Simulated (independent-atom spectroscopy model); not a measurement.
## KLi₆BiO₆: microprobe k-ratios

Material: KLi₆BiO₆, density 4.295 g/cm³ (from a cell in the Crystallography Open Database). k-ratios are calculated against notional pure-element standards by Monte Carlo with 8000 tracks; absorption is included, secondary fluorescence is not, and H to Be give no line. Absorption of lines under 1 keV comes from tables that are poor there, so their k-ratios are uncertain by tens of per cent; lines near an edge of the matrix are ill-defined too.

Input settings:

```yaml
task: "epma"
elements: ["K", "Li", "Bi", "O"]
counts: [1, 6, 1, 6]
density: 4.295   # g/cm^3
beam_energy: 15.0   # keV
take_off_angle: 40   # deg
```

Beam 15 keV at normal incidence, take-off angle 40°.

```
 line  mass share (%)  k-ratio  k / mass fraction  escaping fraction  mean depth (nm)
 K Kα            10.1   0.0899               0.89               0.78              360
Bi Mα            54.2    0.461               0.85               0.86              370
 O Kα            24.9   0.0984               0.40               0.22              410
```

Run: 0.58 s of CPU time on 1 thread of Intel(R) Xeon(R) Processor @ 2.60GHz (shared host), peak memory 0.87 GiB. The time includes the standards where they had not yet been cached.
